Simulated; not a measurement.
# ZrSiO4 (Zircon) (I4_1/amd): reference runs, part 2 of 2

## 3. Single point, PBE (atoms moved at random, drawn with an rms of 0.05 Å)

input.yaml

```yaml
crystal:
  lattice:
    - [-3.3035, 3.3035, 2.991]
    - [3.3035, -3.3035, 2.991]
    - [3.3035, 3.3035, -2.991]
  atoms:
    - { symbol: Zr, position: [-0.004335, -0.005471, -0.005136] }
    - { symbol: Zr, position: [0.736534, 0.245794, 0.497903] }
    - { symbol: Si, position: [0.493943, 0.49507, 0.000852] }
    - { symbol: Si, position: [0.244825, 0.7485, 0.505702] }
    - { symbol: O, position: [0.684079, 0.495677, 0.817062] }
    - { symbol: O, position: [0.247065, 0.935488, 0.319399] }
    - { symbol: O, position: [0.679734, 0.864369, 0.184498] }
    - { symbol: O, position: [0.631668, 0.935684, 0.700057] }
    - { symbol: O, position: [0.075098, 0.389911, 0.324985] }
    - { symbol: O, position: [0.508506, 0.324249, 0.192132] }
    - { symbol: O, position: [0.06089, 0.751632, 0.693044] }
    - { symbol: O, position: [0.145292, 0.330062, 0.829892] }
kpoints:
  mp_grid: { grid: [6, 6, 6] }
scf:
  occupations: { method: fermi_dirac, width: 0.05 }
hamiltonian:
  xc: pbe
  pseudopotentials: { kind: all_electron, lapw: { basis_error: 0.001 } }
output:
  forces: true
  stress: true
  eigenvalues: true
  populations: true
```

Potentials or basis: all-electron LAPW, scalar-relativistic.

Run with:

```console
> dft run input.yaml --threads 8 --pin off --max-ram 24576MiB --backend cpu --events-out ev --progress --plain --runs-dir out
```

The program printed:

```text
Warning: RAYON_NUM_THREADS=8 ignored (pool sized by the plan → 8); use --threads N
Zr: projections on atomic orbitals take those of the free atom 1s2 2s2 2p6 3s2 3p6 3d10 4s2 4p6 4d2 5s2, of charge +0.00 (hamiltonian.pseudopotentials.projection_atoms)
Si: projections on atomic orbitals take those of the free atom 1s2 2s2 2p6 3s2 3p2, of charge +0.00 (hamiltonian.pseudopotentials.projection_atoms)
O: projections on atomic orbitals take those of the free atom 1s2 2s2 2p4, of charge +0.00 (hamiltonian.pseudopotentials.projection_atoms)
LAPW: plane waves up to 12.521 Å⁻¹, error target 1.0e-3 eV per atom; small_component_spin mean_spin; O in spheres of 0.748 Å, 8 of its electrons in bands, Dirac shells []; Si in spheres of 0.809 Å, 12 of its electrons in bands, Dirac shells []; Zr in spheres of 0.892 Å, 30 of its electrons in bands, Dirac shells [] (how accurate: hamiltonian.pseudopotentials.lapw.basis_error, Limitations)
Engine: dft, x86_64-unknown-linux-gnu
Pseudopotentials: kind: all_electron
Pseudopotential: Zr, LAPW, valence charge 30, lapw/all_electron/scalar/gaussian/Zr, Koelling and Harmon's equation, gaussian nucleus
Pseudopotential: Si, LAPW, valence charge 12, lapw/all_electron/scalar/gaussian/Si, Koelling and Harmon's equation, gaussian nucleus
Pseudopotential: O, LAPW, valence charge 8, lapw/all_electron/scalar/gaussian/O, Koelling and Harmon's equation, gaussian nucleus
Functional definition: PBE
  parameter kappa = 0.804
  parameter beta = 0.06672455060314922
  exchange = pbe_x(kappa = kappa, mu = beta*pi^2/3)
  correlation = pbe_c(beta = beta)
Crystal: 12 atoms, lattice volume = 130.564 Å³
Basis set: ecut = 597.3326774477034 eV, 4295 PW (Γ), exchange–correlation at level 2
Bands: 89, of which v1, the nominal top of the filled ones, is band 74 counted from 1 (73 counted from 0)
Symmetry: 1 space group operations
Space group: P1 (ITA 1), of the structure as read, at distance tolerance 5.1e-5 Å
k-points: 112 of 216 (time reversal used)
Non-local potential: Zr, projectors of the file, none
Non-local potential: Si, projectors of the file, none
Non-local potential: O, projectors of the file, none
Initial density: superposition of atomic densities (chi_scale 0.1, normalization cell, long waves kept (reshape's long-wave potential 0.03 eV rms))
Initial wavefunctions: plane waves of lowest kinetic energy (no species holds an atomic orbital)
Functional: x = pbe(κ = 0.804, μ = 0.2195149727645171), c = pbe(β = 0.06672455060314922)
iter 1 solved again at ethr=2.43e-2 eV; its pass at ethr=1.00e-1 eV (dr2=3.60e1 eV) is discarded
[... 25 lines left out ...]
  E_electrostatic = -453329.087757  (all electrons and nuclei)
  E_smearing   = -0.000000  (= −TS)
  E_closure    = 0.000000  (closes the sum)
  E_atoms      = -227940.564873  (free atoms, spherical and without spin; not in F)
  Σ components = -228042.977533   (vs F -228042.977533, Δ=0.00e0)
  Basis errors (estimates in eV, not in F): energy 5.6e-4 per atom: plane waves 5.2e-4 (3.2e-4 summed), levels above the bands 3.0e-76, relativity 1.3e-7, radial functions 4.5e-5, core shells 3.1e-10; eigenvalues (radial functions only) 7.1e-6; not estimated: angular momenta, meshes, grids; target (lapw.basis_error) 1.0e-3; muffin-tin radii O 0.748 Å, Si 0.809 Å, Zr 0.892 Å
--- Forces (eV/Å), atoms counted from 1 ---
  atom   1  Zr     1.15214247     0.66533262     0.00184017
  atom   2  Zr    -0.50837512     0.94062681     0.60149846
  atom   3  Si    -0.00585437     1.32478581     2.45389390
  atom   4  Si     0.33878455     0.76023353     1.28757292
  atom   5  O      0.77492897     0.04267693    -1.03215805
  atom   6  O      0.10924818     1.23937471    -0.94886305
  atom   7  O     -0.05404395     0.12848614    -0.23792994
  atom   8  O      0.17571889    -2.98528978    -1.55083128
  atom   9  O     -0.20064110    -0.05126958    -0.29467383
  atom  10  O     -0.20987938     0.06453116    -0.08851046
  atom  11  O     -1.32911121     0.02949375     1.31414758
  atom  12  O     -0.24290731    -2.15895522    -1.50596481
  max |Σ_I F_I| component: 2.69e-5 eV/Å
--- Stress (GPa, compression-positive) ---
        5.928251       0.011457       1.233747
        0.011457       7.401444       0.988574
        1.233747       0.988574       6.557546
  P = ⅓ Tr σ = 6.6291 GPa (66.291 kbar)
--- Band table (eV; the first three rows and the last of 112) ---
  k-point 0: bands = ["-494.7780", "-494.7502", "-494.7396", "-494.5868", "-494.5482", "-494.4674", "-494.4107", "-494.3839", "-388.5444", "-388.3287", "-301.4282", "-301.4255", "-301.4213", "-301.2133", "-301.2083", "-301.2067", "-158.5998", "-158.5980", "-158.5966", "-158.5964", "-158.5882", "-158.3832", "-158.3822", "-158.3816", "-158.3811", "-158.3726", "-123.5054", "-122.9297", "-79.5801", "-79.5654", "-79.5470", "-78.9951", "-78.9865", "-78.9699", "-38.3702", "-38.2088", "-16.6739", "-16.6436", "-16.5473", "-16.3836", "-16.3510", "-16.3220", "-9.7879", "-8.8907", "-8.0530", "-7.8207", "-7.5818", "-7.4804", "-7.2705", "-7.1933", "1.7271", "3.3113", "3.4044", "3.9073", "3.9450", "4.5642", "5.0578", "5.1535", "5.9899", "6.1064", "6.2038", "6.3218", "6.6977", "6.8496", "7.5419", "7.6025", "8.2554", "8.2705", "8.3884", "8.5475", "8.5804", "8.6145", "8.6672", "9.1568", "14.2398", "14.5335", "14.6377", "14.7235", "15.2769", "15.4766", "15.7954", "15.9989", "16.0252", "16.5521", "17.6277", "18.4591", "18.6407", "19.3709", "19.8645"]
  k-point 1: bands = ["-494.7780", "-494.7502", "-494.7396", "-494.5868", "-494.5482", "-494.4674", "-494.4107", "-494.3839", "-388.5444", "-388.3287", "-301.4282", "-301.4255", "-301.4213", "-301.2133", "-301.2083", "-301.2067", "-158.5998", "-158.5980", "-158.5966", "-158.5964", "-158.5882", "-158.3832", "-158.3822", "-158.3816", "-158.3811", "-158.3726", "-123.5054", "-122.9297", "-79.5801", "-79.5654", "-79.5470", "-78.9951", "-78.9865", "-78.9699", "-38.3699", "-38.2091", "-16.6731", "-16.6361", "-16.5435", "-16.4072", "-16.3597", "-16.3080", "-9.6843", "-8.8860", "-8.0085", "-7.8059", "-7.6213", "-7.5342", "-7.3479", "-7.2663", "1.9351", "3.4423", "3.5700", "3.9018", "3.9181", "4.8265", "5.2244", "5.3151", "5.5240", "5.7519", "6.2938", "6.5191", "6.6061", "6.7444", "7.5414", "7.6317", "8.1673", "8.2499", "8.3004", "8.3525", "8.4300", "8.5459", "8.5907", "9.0409", "14.1504", "14.4898", "14.5660", "14.6595", "15.5049", "15.5857", "15.8716", "15.9460", "16.1480", "16.9451", "17.8917", "18.4792", "18.6718", "18.9705", "20.0711"]
  k-point 2: bands = ["-494.7780", "-494.7502", "-494.7396", "-494.5868", "-494.5482", "-494.4674", "-494.4107", "-494.3839", "-388.5444", "-388.3287", "-301.4282", "-301.4255", "-301.4213", "-301.2133", "-301.2083", "-301.2067", "-158.5998", "-158.5980", "-158.5966", "-158.5964", "-158.5882", "-158.3832", "-158.3822", "-158.3816", "-158.3811", "-158.3726", "-123.5054", "-122.9297", "-79.5801", "-79.5654", "-79.5470", "-78.9951", "-78.9865", "-78.9699", "-38.3692", "-38.2098", "-16.6693", "-16.6030", "-16.5678", "-16.4251", "-16.3789", "-16.2956", "-9.4166", "-8.9118", "-7.8991", "-7.7744", "-7.7078", "-7.6687", "-7.5061", "-7.4193", "2.4801", "3.5533", "3.9550", "4.0111", "4.1304", "4.9337", "5.0740", "5.2684", "5.6153", "5.6889", "6.0739", "6.2317", "6.6082", "6.9867", "7.1814", "7.7098", "7.8231", "7.9453", "8.1297", "8.1872", "8.2930", "8.4022", "8.5179", "8.7790", "14.0449", "14.2321", "14.6599", "14.7485", "15.3712", "15.4122", "16.1754", "16.3436", "16.7370", "17.4693", "18.1344", "18.4262", "18.7098", "19.0488", "20.3670"]
  k-point 111: bands = ["-494.7780", "-494.7502", "-494.7396", "-494.5868", "-494.5482", "-494.4674", "-494.4107", "-494.3839", "-388.5444", "-388.3287", "-301.4282", "-301.4255", "-301.4213", "-301.2133", "-301.2083", "-301.2067", "-158.5998", "-158.5980", "-158.5966", "-158.5964", "-158.5882", "-158.3832", "-158.3822", "-158.3816", "-158.3811", "-158.3726", "-123.5054", "-122.9297", "-79.5801", "-79.5654", "-79.5470", "-78.9951", "-78.9865", "-78.9699", "-38.3688", "-38.2101", "-16.6951", "-16.6645", "-16.5471", "-16.3909", "-16.3335", "-16.3051", "-9.3538", "-9.2585", "-8.0253", "-7.9508", "-7.5374", "-7.4593", "-7.3223", "-7.2250", "2.1896", "2.3870", "4.1769", "4.2360", "4.3843", "4.4007", "5.5464", "5.5596", "6.0888", "6.1618", "6.3778", "6.4330", "7.1285", "7.2808", "7.3714", "7.3825", "7.5156", "7.6444", "7.8299", "7.8625", "8.0617", "8.1100", "8.3645", "8.4316", "14.7050", "14.8841", "14.9229", "14.9823", "15.1308", "15.1982", "15.9190", "16.0175", "16.6190", "16.9204", "18.2808", "18.5271", "19.1467", "19.1715", "20.8868"]
--- Löwdin populations: 12 sites ---
  site symbol       q [e]
     0     Zr     38.4573
     1     Zr     38.4420
     2     Si     12.3341
     3     Si     12.3561
     4      O      8.7169
     5      O      8.7179
     6      O      8.7385
     7      O      8.6950
     8      O      8.7457
     9      O      8.7249
    10      O      8.7054
    11      O      8.7551
  spilling = 0.003553 (of n_electrons = 172.000000)
```

Run time: 9.5 min. Hardware: 8 threads of Intel Xeon at 2.50GHz (Skylake/Cascade Lake), shared host; peak memory 5 GiB.

Results:

| Item | Value |
| --- | --- |
| Free energy | -228042.9775 eV |
| Pressure | 6.6 GPa |
| Largest force | 3.369 eV/Å |
| Band gap on the k mesh | 4.80 eV, indirect (least direct gap 5.08 eV) |
| Loewdin charges | Zr +1.54, +1.56; Si +1.67, +1.64; O -0.72, -0.74, -0.69, -0.75, -0.71, -0.76 e |

Forces on the atoms (eV/Å):
```
Zr   1.152  0.665  0.002
Zr  -0.508  0.941  0.601
Si  -0.006  1.325  2.454
Si   0.339  0.760  1.288
O    0.775  0.043 -1.032
O    0.109  1.239 -0.949
O   -0.054  0.128 -0.238
O    0.176 -2.985 -1.551
O   -0.201 -0.051 -0.295
O   -0.210  0.065 -0.089
O   -1.329  0.029  1.314
O   -0.243 -2.159 -1.506
```

Levels at points of the mesh, in eV from the valence-band top:
| k point | band 72 | band 73 | band 74 | band 75 | band 76 | band 77 |
| --- | --- | --- | --- | --- | --- | --- |
| (0.00, 0.00, 0.00) | -0.54 | -0.49 | 0.00 | 5.08 | 5.38 | 5.48 |
| (0.00, 0.00, -0.50) | -0.87 | -0.66 | -0.54 | 4.83 | 4.99 | 5.72 |
| (0.00, -0.50, 0.00) | -0.79 | -0.25 | -0.15 | 5.05 | 5.26 | 5.82 |
| (0.00, -0.50, -0.50) | -0.88 | -0.30 | -0.15 | 5.05 | 5.22 | 5.91 |
| (-0.50, 0.00, 0.00) | -0.83 | -0.25 | -0.15 | 5.03 | 5.24 | 5.78 |
| (-0.50, 0.00, -0.50) | -0.81 | -0.29 | -0.19 | 4.99 | 5.35 | 5.81 |
| (-0.50, -0.50, 0.00) | -0.80 | -0.68 | -0.56 | 4.84 | 4.98 | 5.73 |
| (-0.50, -0.50, -0.50) | -1.05 | -0.79 | -0.73 | 5.55 | 5.73 | 5.77 |

Caveat: the atomic charges don't sum to the cell's charge. A k mesh can miss the band edges.
